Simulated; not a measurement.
**YSi (CrB type): from the first guess to the electronic structure**

Task: find the zero-pressure cell of YSi (CrB type) and describe its electrons. This structure was made by substitution into a known type, so it needn't be the compound's stable form.

Method: DFT PBEsol, scalar-relativistic, plane waves, PAW.

**Experimental background.**

The structural and Fermi-surface data come from a crystal pulled by the Czochralski method from a melt slightly rich in silicon [1]. The room-temperature cell edges, refined by the Rietveld method from X-ray diffraction of crushed crystal, are 4.260 Å (a), 10.530 Å (b) and 3.830 Å (c), with Y and Si both on 4c sites [1]. This is the standard setting of Cmcm, with b the long axis. Thermal expansion makes these lengths larger than those of a static lattice, on average by roughly 0.1–0.2 %; zero-point motion adds a smaller expansion.

De Haas–van Alphen oscillations in the magnetization at 2 K show a pocket, α, for fields along all three principal axes, with frequencies of 21 T along [100], 36 T along [010] and 34 T along [001] [1]. Two further frequencies, 61 T (β) and 295 T (γ), appear only for the field along [010], which the source takes as a sign of an anisotropic Fermi surface [1]. All these orbits are small: even γ encloses only about 1 % of the area (2π)²/ac. The calculated frequencies will therefore be sensitive to small shifts of the bands or the Fermi level, and to the choice between a room-temperature and a low-temperature cell.

Cyclotron masses were obtained by fitting the thermal damping of the oscillations with the Lifshitz–Kosevich expression. For α they are 0.069 ± 0.001 mₑ with the field along [100] and 0.096 ± 0.004 mₑ along [001]; along [010], β has 0.097 ± 0.002 mₑ and γ 0.162 ± 0.002 mₑ [1]. Electron–phonon coupling by itself raises such masses above the bare band masses, yet the source's calculated masses for α along [100] (0.082 mₑ) and for β (0.162 mₑ) are larger than the measured ones, so the differences between measurement and calculation can't be read simply as that coupling [1].

Sources

[1] "Fermi surface studies of a non-trivial topological compound YSi" (2021, arXiv:2102.04113)

Compared below:

“Fermi surface studies of a non-trivial topological compound YSi”, 2021, arxiv:2102.04113 reports, for a powder of YSi at 300 K: lattice constant a 4.26 Å; lattice constant c 3.83 Å.

The runs below are set against these values where they give the same quantity.

**1. The structure to begin with**

Symmetry: Cmcm, No. 63, orthorhombic system. The conventional cell has a = 4.107 Å, b = 10.852 Å, c = 4.046 Å, α = 90.00°, β = 90.00°, γ = 90.00°. Y (site symmetry m2m) is surrounded by 7 Si at 3.01 to 3.16 Å. Around Si (site symmetry m2m) lie 2 Si at 2.45 Å and 7 Y at 3.01 to 3.16 Å.

As a file:

```
Y Si
1.0
     2.05327   -5.42584    0.00000
     2.05327    5.42584    0.00000
     0.00000    0.00000    4.04642
Y Si
2 2
Direct
  0.85475 0.14525 0.25000
  0.14525 0.85475 0.75000
  0.56400 0.43600 0.25000
  0.43600 0.56400 0.75000
```

**2. Full relaxation**

The input, input.yaml:

```yaml
crystal:
  lattice:
    - [2.0532696838, -5.4258385641, 0.0]
    - [2.0532696838, 5.4258385641, 0.0]
    - [0.0, 0.0, 4.0464208005]
  atoms:
    - { symbol: "Y", position: [0.85475, 0.14525, 0.25] }
    - { symbol: "Y", position: [0.14525, 0.85475, 0.75] }
    - { symbol: Si, position: [0.564, 0.436, 0.25] }
    - { symbol: Si, position: [0.436, 0.564, 0.75] }
basis:
  ecutwfc: 420
  ecutrho_ratio: 4
kpoints:
  mp_grid: { grid: [8, 8, 8] }
hamiltonian:
  xc: pbesol
scf:
  occupations: { method: gaussian, width: 0.05 }
output:
  forces: true
  stress: true
  eigenvalues: true
relax:
  f_tol: 0.01
  max_steps: 60
  cell: { stress_tol: 0.04 }
```

Command:

```console
> dft run input.yaml --threads 4 --pin off --max-ram 4096MiB --backend cpu --events-out ev --progress --plain --runs-dir out
```

The program printed:

```text
Warning: RAYON_NUM_THREADS=4 ignored (pool sized by the plan → 4); use --threads N
Engine: dft, aarch64-unknown-linux-gnu
Pseudopotentials: kind: paw
Pseudopotential: Y, paw, valence charge 11, recommended cutoff 420 eV (normal), Y.paw
Pseudopotential: Si, paw, valence charge 4, recommended cutoff 420 eV (normal), Si.paw
Functional definition: PBEsol
  exchange = pbesol_x
  correlation = pbesol_c
Crystal: 4 atoms, lattice volume = 90.160 Å³
Basis set: ecut = 420 eV, 1785 PW (Γ), exchange–correlation on 80×80×60 points (8 copies of the dense FFT grid, shifted against one another)
Bands: 19, of which v1, the nominal top of the filled ones, is band 15 counted from 1 (14 counted from 0)
Symmetry: 8 space group operations
Space group: Cmcm (ITA 63), of the structure as read, at distance tolerance 4.5e-5 Å
k-points: 105 of 512
Non-local potential: Y, projectors of the file, l = 0: 3, l = 1: 2, l = 2: 2, l = 3: 1
Non-local potential: Si, projectors of the file, l = 0: 2, l = 1: 2, l = 2: 2
PAW form: soft (Blöchl's): semilocal exchange-correlation on the pseudo side does not see the compensation charge
PAW frozen core: Y, regenerated for the run's functional, and the local potential with it (the file was generated under x = pbe(κ = 0.804, μ = 0.2195149727645171), c = pbe(β = 0.06672455060314922))
PAW frozen core: Si, regenerated for the run's functional, and the local potential with it (the file was generated under x = pbe(κ = 0.804, μ = 0.2195149727645171), c = pbe(β = 0.06672455060314922))
PAW one-centre angular grid: Y, 590 points (default); XC on 64 Gauss nodes
PAW one-centre angular grid: Si, 110 points (default); XC on 64 Gauss nodes
Initial density: superposition of atomic densities (neutral atoms: chi_scale 0, normalization atom), corrected by the library's trained network
Initial wavefunctions: pseudopotential atomic-orbital guess
Functional: x = pbesol(κ = 0.804, μ = 0.12345679012345678), c = pbesol(β = 0.046)
SCF iter   1: F=—  HF=-8836.507881 eV  |F-HF|=—  |Δ(HF+E_count)|=         —  Δρ=4.12e-3  dr2=5.54e-2  ethr=1.77e-3  ⟨swp⟩=5.8  Hψ=10337  notcnv=0
preconditioner: auto → Kerker (q_TF=auto, 2.271 Å⁻¹)  [metal: Δε(μ)=0.004 eV  Ē_g=5.444 eV  σ=0.050 eV  W_gap=0.04  n_scr=20 (ndim 8)  ℏωp=14.6 eV  f_vac=0.000  D(μ)=4.16/eV (n_scr^D=38)]
SCF iter   2: F=—  HF=-8836.499196 eV  |F-HF|=—  |Δ(HF+E_count)|=   8.69e-3  Δρ=2.15e-3  dr2=1.42e-2  ethr=1.85e-4  ⟨swp⟩=1.3  Hψ=2883  notcnv=0
SCF iter   3: F=—  HF=-8836.496827 eV  |F-HF|=—  |Δ(HF+E_count)|=   2.37e-3  Δρ=3.65e-4  dr2=1.85e-4  ethr=4.72e-5  ⟨swp⟩=2.0  Hψ=2489  notcnv=0
SCF iter   4: F=—  HF=-8836.496797 eV  |F-HF|=—  |Δ(HF+E_count)|=   2.98e-5  Δρ=9.60e-5  dr2=6.02e-6  ethr=6.18e-7  ⟨swp⟩=2.0  Hψ=3270  notcnv=0
SCF iter   5: F=—  HF=-8836.496791 eV  |F-HF|=—  |Δ(HF+E_count)|=   5.41e-6  Δρ=3.01e-5  dr2=6.60e-7  ethr=2.01e-8  ⟨swp⟩=2.1  Hψ=3225  notcnv=0
SCF iter   6: F=-8836.496791 eV  HF=-8836.496791 eV  |F-HF|=1.07e-9  |Δ(HF+E_count)|=   1.86e-7  Δρ=3.32e-6  dr2=9.29e-9  ethr=3.33e-10  ⟨swp⟩=6.0  Hψ=9075  notcnv=0
SCF 1 converged in 6 iterations: F = -8836.496791 eV  dr2 = 9.29e-9
relax step   1: F+E_penalty+E_count = -8836.49679127 eV  Δ(F+E_penalty+E_count) = +0.000e0 eV  max|allowed force component| = 8.566e-1 eV/Å  Δτ_max = 0.0000 Å  P = -5.291 GPa  Ω = 90.160 Å³  (6 SCF iters, dr2 threshold 1.00e-7 eV, accepted)
Crystal: 4 atoms, lattice volume = 83.056 Å³
Basis set: ecut = 420 eV, 1639 PW (Γ), exchange–correlation on 80×80×60 points (8 copies of the dense FFT grid, shifted against one another)
Initial density: handed on by an earlier stage of this run
Initial wavefunctions: those handed on with the density
iter 1 solved again at ethr=7.04e-5 eV; its pass at ethr=3.10e-3 eV (dr2=2.11e-2 eV) is discarded
SCF iter   1: F=—  HF=-8836.827747 eV  |F-HF|=—  |Δ(HF+E_count)|=         —  Δρ=4.26e-3  dr2=2.12e-2  ethr=7.04e-5  ⟨swp⟩=1.0  Hψ=14840  notcnv=0
preconditioner: auto → Kerker (q_TF=auto, 2.302 Å⁻¹)  [metal: Δε(μ)=0.034 eV  Ē_g=5.686 eV  σ=0.050 eV  W_gap=0.35  n_scr=12 (ndim 8)  ℏωp=15.2 eV  f_vac=0.000  D(μ)=2.85/eV (n_scr^D=26)]
SCF iter   2: F=—  HF=-8836.823743 eV  |F-HF|=—  |Δ(HF+E_count)|=   4.00e-3  Δρ=2.64e-3  dr2=8.60e-3  ethr=7.04e-5  ⟨swp⟩=1.0  Hψ=1995  notcnv=0
SCF iter   3: F=—  HF=-8836.821038 eV  |F-HF|=—  |Δ(HF+E_count)|=   2.70e-3  Δρ=2.85e-4  dr2=8.19e-5  ethr=2.87e-5  ⟨swp⟩=2.0  Hψ=2722  notcnv=0
SCF iter   4: F=—  HF=-8836.821021 eV  |F-HF|=—  |Δ(HF+E_count)|=   1.70e-5  Δρ=5.79e-5  dr2=2.87e-6  ethr=2.73e-7  ⟨swp⟩=2.9  Hψ=3413  notcnv=0
SCF iter   5: F=-8836.821021 eV  HF=-8836.821021 eV  |F-HF|=3.08e-8  |Δ(HF+E_count)|=   2.39e-7  Δρ=9.37e-6  dr2=9.14e-8  ethr=1.33e-9  ⟨swp⟩=6.3  Hψ=8993  notcnv=0
SCF 2 converged in 5 iterations: F = -8836.821021 eV  dr2 = 9.14e-8
relax step   2: F+E_penalty+E_count = -8836.82102108 eV  Δ(F+E_penalty+E_count) = -3.242e-1 eV  max|allowed force component| = 2.491e-1 eV/Å  Δτ_max = 0.1071 Å  P = +1.512 GPa  Ω = 83.056 Å³  energy of the carried Pulay correction = +6.275e-4 eV  (5 SCF iters, dr2 threshold 4.00e-7 eV, accepted)
Crystal: 4 atoms, lattice volume = 83.917 Å³
Basis set: ecut = 420 eV, 1663 PW (Γ), exchange–correlation on 80×80×60 points (8 copies of the dense FFT grid, shifted against one another)
iter 1 solved again at ethr=1.44e-5 eV; its pass at ethr=3.10e-3 eV (dr2=4.33e-3 eV) is discarded
SCF iter   1: F=—  HF=-8836.852372 eV  |F-HF|=—  |Δ(HF+E_count)|=         —  Δρ=1.74e-3  dr2=4.32e-3  ethr=1.44e-5  ⟨swp⟩=2.1  Hψ=14611  notcnv=0
preconditioner: auto → Kerker (q_TF=auto, 2.298 Å⁻¹)  [metal: Δε(μ)=0.056 eV  Ē_g=5.648 eV  σ=0.050 eV  W_gap=0.45  n_scr=12 (ndim 8)  ℏωp=15.2 eV  f_vac=0.000  D(μ)=1.33/eV (n_scr^D=8)]
SCF iter   2: F=—  HF=-8836.851658 eV  |F-HF|=—  |Δ(HF+E_count)|=   7.14e-4  Δρ=1.08e-3  dr2=1.85e-3  ethr=1.44e-5  ⟨swp⟩=1.0  Hψ=1995  notcnv=0
SCF iter   3: F=—  HF=-8836.851140 eV  |F-HF|=—  |Δ(HF+E_count)|=   5.18e-4  Δρ=1.12e-4  dr2=9.06e-6  ethr=6.17e-6  ⟨swp⟩=2.0  Hψ=2588  notcnv=0
SCF iter   4: F=—  HF=-8836.851138 eV  |F-HF|=—  |Δ(HF+E_count)|=   1.88e-6  Δρ=2.43e-5  dr2=5.03e-7  ethr=3.02e-8  ⟨swp⟩=2.2  Hψ=3429  notcnv=0
SCF iter   5: F=-8836.851138 eV  HF=-8836.851138 eV  |F-HF|=1.70e-9  |Δ(HF+E_count)|=   4.09e-8  Δρ=3.61e-6  dr2=9.70e-9  ethr=1.33e-9  ⟨swp⟩=5.6  Hψ=8381  notcnv=0
SCF 3 converged in 5 iterations: F = -8836.851138 eV  dr2 = 9.70e-9
relax step   3: F+E_penalty+E_count = -8836.85113798 eV  Δ(F+E_penalty+E_count) = -3.012e-2 eV  max|allowed force component| = 3.506e-2 eV/Å  Δτ_max = 0.0267 Å  P = +0.379 GPa  Ω = 83.917 Å³  energy of the carried Pulay correction = +5.488e-4 eV  (5 SCF iters, dr2 threshold 4.00e-7 eV, accepted)
Crystal: 4 atoms, lattice volume = 84.348 Å³
Basis set: ecut = 420 eV, 1671 PW (Γ), exchange–correlation on 80×80×60 points (8 copies of the dense FFT grid, shifted against one another)
iter 1 solved again at ethr=6.35e-7 eV; its pass at ethr=3.10e-3 eV (dr2=1.90e-4 eV) is discarded
SCF iter   1: F=—  HF=-8836.852873 eV  |F-HF|=—  |Δ(HF+E_count)|=         —  Δρ=4.26e-4  dr2=2.32e-4  ethr=6.35e-7  ⟨swp⟩=2.6  Hψ=13094  notcnv=0
preconditioner: auto → Kerker (q_TF=auto, 2.296 Å⁻¹)  [metal: Δε(μ)=0.013 eV  Ē_g=5.638 eV  σ=0.050 eV  W_gap=0.15  n_scr=12 (ndim 8)  ℏωp=15.1 eV  f_vac=0.000  D(μ)=1.46/eV (n_scr^D=8)]
SCF iter   2: F=—  HF=-8836.852825 eV  |F-HF|=—  |Δ(HF+E_count)|=   4.74e-5  Δρ=2.56e-4  dr2=8.68e-5  ethr=6.35e-7  ⟨swp⟩=1.0  Hψ=1995  notcnv=0
SCF iter   3: F=—  HF=-8836.852797 eV  |F-HF|=—  |Δ(HF+E_count)|=   2.81e-5  Δρ=3.30e-5  dr2=1.89e-6  ethr=2.89e-7  ⟨swp⟩=2.1  Hψ=2610  notcnv=0
SCF iter   4: F=-8836.852796 eV  HF=-8836.852796 eV  |F-HF|=2.30e-8  |Δ(HF+E_count)|=   6.56e-7  Δρ=1.08e-5  dr2=9.71e-8  ethr=1.33e-9  ⟨swp⟩=5.3  Hψ=8496  notcnv=0
SCF 4 converged in 4 iterations: F = -8836.852796 eV  dr2 = 9.71e-8
relax step   4: F+E_penalty+E_count = -8836.85279638 eV  Δ(F+E_penalty+E_count) = -1.658e-3 eV  max|allowed force component| = 1.323e-2 eV/Å  Δτ_max = 0.0045 Å  P = -0.134 GPa  Ω = 84.348 Å³  energy of the carried Pulay correction = +5.095e-4 eV  (4 SCF iters, dr2 threshold 4.00e-7 eV, accepted)
Crystal: 4 atoms, lattice volume = 84.209 Å³
iter 1 solved again at ethr=2.00e-7 eV; its pass at ethr=3.10e-3 eV (dr2=6.00e-5 eV) is discarded
SCF iter   1: F=—  HF=-8836.852925 eV  |F-HF|=—  |Δ(HF+E_count)|=         —  Δρ=1.38e-4  dr2=6.33e-5  ethr=2.00e-7  ⟨swp⟩=2.0  Hψ=12497  notcnv=0
preconditioner: auto → Kerker (q_TF=auto, 2.297 Å⁻¹)  [metal: Δε(μ)=0.013 eV  Ē_g=5.642 eV  σ=0.050 eV  W_gap=0.14  n_scr=12 (ndim 8)  ℏωp=15.1 eV  f_vac=0.000  D(μ)=1.44/eV (n_scr^D=8)]
SCF iter   2: F=—  HF=-8836.852912 eV  |F-HF|=—  |Δ(HF+E_count)|=   1.29e-5  Δρ=8.32e-5  dr2=2.39e-5  ethr=2.00e-7  ⟨swp⟩=1.0  Hψ=1997  notcnv=0
SCF iter   3: F=—  HF=-8836.852905 eV  |F-HF|=—  |Δ(HF+E_count)|=   7.03e-6  Δρ=1.19e-5  dr2=3.95e-7  ethr=7.97e-8  ⟨swp⟩=2.0  Hψ=2551  notcnv=0
SCF iter   4: F=-8836.852905 eV  HF=-8836.852905 eV  |F-HF|=1.03e-8  |Δ(HF+E_count)|=   1.75e-7  Δρ=3.51e-6  dr2=1.65e-8  ethr=4.46e-10  ⟨swp⟩=5.1  Hψ=8418  notcnv=0
SCF 5 converged in 4 iterations: F = -8836.852905 eV  dr2 = 1.65e-8
relax step   5: F+E_penalty+E_count = -8836.85290508 eV  Δ(F+E_penalty+E_count) = -1.087e-4 eV  max|allowed force component| = 8.234e-3 eV/Å  Δτ_max = 0.0018 Å  P = +0.016 GPa  Ω = 84.209 Å³  energy of the carried Pulay correction = +5.222e-4 eV  (4 SCF iters, dr2 threshold 1.34e-7 eV, accepted)
Basis set: ecut = 420 eV, 1671 PW (Γ), exchange–correlation on 80×80×54 points (8 copies of the dense FFT grid, shifted against one another)
Initial wavefunctions: pseudopotential atomic-orbital guess (no wavefunctions were taken with the density)
iter 1 solved again at ethr=1.79e-7 eV; its pass at ethr=3.10e-3 eV (dr2=5.36e-5 eV) is discarded
SCF iter   1: F=—  HF=-8836.852686 eV  |F-HF|=—  |Δ(HF+E_count)|=         —  Δρ=3.28e-5  dr2=8.52e-8  ethr=1.79e-7  ⟨swp⟩=3.0  Hψ=16111  notcnv=0
preconditioner: auto → Kerker (q_TF=auto, 2.297 Å⁻¹)  [metal: Δε(μ)=0.012 eV  Ē_g=5.643 eV  σ=0.050 eV  W_gap=0.13  n_scr=12 (ndim 8)  ℏωp=15.1 eV  f_vac=0.000  D(μ)=1.46/eV (n_scr^D=8)]
SCF iter   2: F=—  HF=-8836.852685 eV  |F-HF|=—  |Δ(HF+E_count)|=   1.20e-6  Δρ=1.72e-5  dr2=2.49e-8  ethr=2.84e-10  ⟨swp⟩=2.2  Hψ=3289  notcnv=0
SCF iter   3: F=—  HF=-8836.852685 eV  |F-HF|=—  |Δ(HF+E_count)|=   9.33e-8  Δρ=5.26e-7  dr2=2.08e-10  ethr=8.29e-11  ⟨swp⟩=2.2  Hψ=2655  notcnv=0
SCF iter   4: F=-8836.852685 eV  HF=-8836.852685 eV  |F-HF|=1.09e-11  |Δ(HF+E_count)|=  1.46e-11  Δρ=1.67e-7  dr2=2.12e-11  ethr=1.00e-12  ⟨swp⟩=6.7  Hψ=10173  notcnv=0
SCF 6 converged in 4 iterations: F = -8836.852685 eV  dr2 = 2.12e-11
relax step   6: F+E_penalty+E_count = -8836.85268523 eV  Δ(F+E_penalty+E_count) = +2.198e-4 eV  max|allowed force component| = 8.094e-3 eV/Å  Δτ_max = 0.0000 Å  P = +0.012 GPa  Ω = 84.209 Å³  stress off target by 3.44e-2 GPa  SCF on the basis re-selected at this cell (its energy is not comparable with the rows above)  (4 SCF iters)
basis re-selected at this cell: Δ(F+E_penalty+E_count) = +2.198e-4 eV, ΔP = -0.004 GPa vs the last step (what re-selecting the basis moved, of the pressure what is left beyond the Pulay correction that the steps carried, after the strain that the cell walked since its last selection, with what the two solves' SCF thresholds leave and, on support functions, any second-order correction that the steps lacked; it is no measure of the basis error at this ecutwfc). The dense FFT grid was sized anew with the basis: this SCF ran on 40×40×27 points, the steps before it on 40×40×30, so part of this shift can come from that change (see relax.cell in the input reference). This SCF's stress stands 3.44e-2 GPa from its target on what of the cell is left free (relax.cell.stress_tol is 4.00e-2 GPa) and its largest allowed force component is 8.09e-3 eV/Å (relax.f_tol is 1.00e-2 eV/Å): within both
SCF converged after 4 iterations
Free energy (F): -8836.852685 eV
Harris-Foulkes:  -8836.852685 eV  (|F-HF|=1.09e-11)
Internal energy: -8836.850865 eV  (E = F + TS)
E sigma→0 (E₀):  -8836.851775 eV
Entropy (-TS):   -0.001820 eV (-0.455 meV/atom)
Fermi energy:    10.753656 eV
--- Per-component energies (eV) ---
  E_band       = -163.633017
  E_kinetic    = 696.298815
  E_local      = -1166.921983  (includes V_loc(G=0)·N_el)
  E_nonlocal   = 154.281549
  E_hartree    = 380.939672
  E_xc         = -456.672522
  E_vxc        = -495.154643  (∫ρ·V_xc dr)
  E_paw        = -6544.659019  (= ΣΔE_a)
  E_vpaw       = -114.016159  (= ΣTr[D̂ρ^β])
  E_aug_tail   = 0.000016  (compensation charges beyond the density's cutoff)
  E_ewald      = -1900.478061
  E_core_change = 0.360667  (= ΣΔE_core)
  E_smearing   = -0.001820  (= −TS)
  E_closure    = 0.000000  (closes the sum)
  Σ components = -8836.852685   (vs F -8836.852685, Δ=0.00e0)
--- Forces (eV/Å), atoms counted from 1 ---
  atom   1  Y      0.00000000    -0.00809380    -0.00000000
  atom   2  Y      0.00000000     0.00809380     0.00000000
  atom   3  Si     0.00000000     0.00216136    -0.00000000
  atom   4  Si     0.00000000    -0.00216136     0.00000000
  max |Σ_I F_I| component: 0.00e0 eV/Å
--- Stress (GPa, compression-positive) ---
        0.034372      -0.000000      -0.000000
       -0.000000       0.007190       0.000000
       -0.000000       0.000000      -0.005218
  P = ⅓ Tr σ = 0.0121 GPa (0.121 kbar)
--- Band table (eV; the first three rows and the last of 105) ---
  k-point 0: bands = ["-31.2761", "-31.2071", "-11.5943", "-11.3945", "-11.3211", "-11.3087", "-11.1395", "-11.1250", "0.2530", "4.7158", "7.9290", "8.3885", "9.0944", "9.4012", "10.9430", "11.5487", "12.5312", "13.3602", "13.3708"]
  k-point 1: bands = ["-31.2718", "-31.2080", "-11.5745", "-11.3875", "-11.3450", "-11.3081", "-11.1652", "-11.1540", "0.4236", "4.7786", "7.8918", "8.0713", "8.3663", "10.3562", "10.8054", "10.8492", "12.2705", "13.2166", "13.3639"]
  k-point 2: bands = ["-31.2602", "-31.2114", "-11.5192", "-11.3990", "-11.3690", "-11.3080", "-11.2636", "-11.1965", "0.9200", "4.6888", "6.8802", "8.3318", "8.4246", "9.8560", "10.1481", "10.7950", "12.2959", "12.9278", "13.4689"]
  k-point 104: bands = ["-31.2299", "-31.2299", "-11.6123", "-11.6123", "-11.3262", "-11.3262", "-11.1708", "-11.1708", "2.9765", "2.9765", "6.8614", "6.8614", "9.0645", "9.0645", "10.6568", "10.6568", "12.3052", "12.3052", "12.8054"]
--- Relaxed structure (5 steps of the walk, 5 accepted, 1 SCFs on fresh bases) ---
  F+E_penalty+E_count = -8836.85268523 eV   max|allowed force component| = 8.094e-3 eV/Å   (the final SCF, on the basis selected at the relaxed cell)
  cell:  # Å, volume = 84.2091 Å³
    - [2.1167717456438955, -5.234384404642556, 3.414620381735558e-18]
    - [2.1167717456438955, 5.234384404642556, 3.414620381735541e-18]
    - [6.729262623161502e-18, -6.256662517165829e-33, 3.800052362452931]
  atoms:
    - { symbol: Y, position: [0.8592574896926286, 0.1407425103073714, 0.24999999999999997] }
    - { symbol: Y, position: [0.1407425103073714, 0.8592574896926286, 0.75] }
    - { symbol: Si, position: [0.5759909625828024, 0.42400903741719764, 0.24999999999999997] }
    - { symbol: Si, position: [0.42400903741719764, 0.5759909625828024, 0.75] }
```

Wall time 32 s (4 threads of an Arm CPU, shared host); peak memory 0.57 GiB.

The steps of the relaxation:

| step | energy from step 1 (meV/atom) | largest force component (eV/Å) | pressure (GPa) | volume (Å³/atom) |
| --- | --- | --- | --- | --- |
| 1 | 0.0 | 0.857 | -5.29 | 22.540 |
| 2 | -81.1 | 0.249 | 1.51 | 20.764 |
| 3 | -88.6 | 0.035 | 0.38 | 20.979 |
| 4 | -89.0 | 0.013 | -0.13 | 21.087 |
| 5 | -89.0 | 0.008 | 0.02 | 21.052 |
| 6 | -89.0 | 0.008 | 0.01 | 21.052 |

Step 1 is the start. Step 6 repeats the geometry before it on a plane-wave basis chosen anew for the final cell, which shifts the energy by +0.1 meV/atom. The run keeps the 8 symmetry operations that it found, so it can't reach a distortion that breaks them.

This gives: volume 21.052 Å³/atom, pressure 0.01 GPa, no gap.

**3. The cell, before and after**

How the cell compares, before and after:

| cell as typed | before | after | change |
| --- | --- | --- | --- |
| a (Å) | 5.801 | 5.646 | -2.7 % |
| b (Å) | 5.801 | 5.646 | -2.7 % |
| c (Å) | 4.046 | 3.800 | -6.1 % |
| γ (°) | 138.54 | 135.96 | -2.58° |
| volume (Å³/atom) | 22.540 | 21.052 | -6.6 % |
| shortest distance (Å) | 2.454 | 2.478 | +1.0 % |
| space group | Cmcm | Cmcm | same |

(Continued in part 2 of 2.)
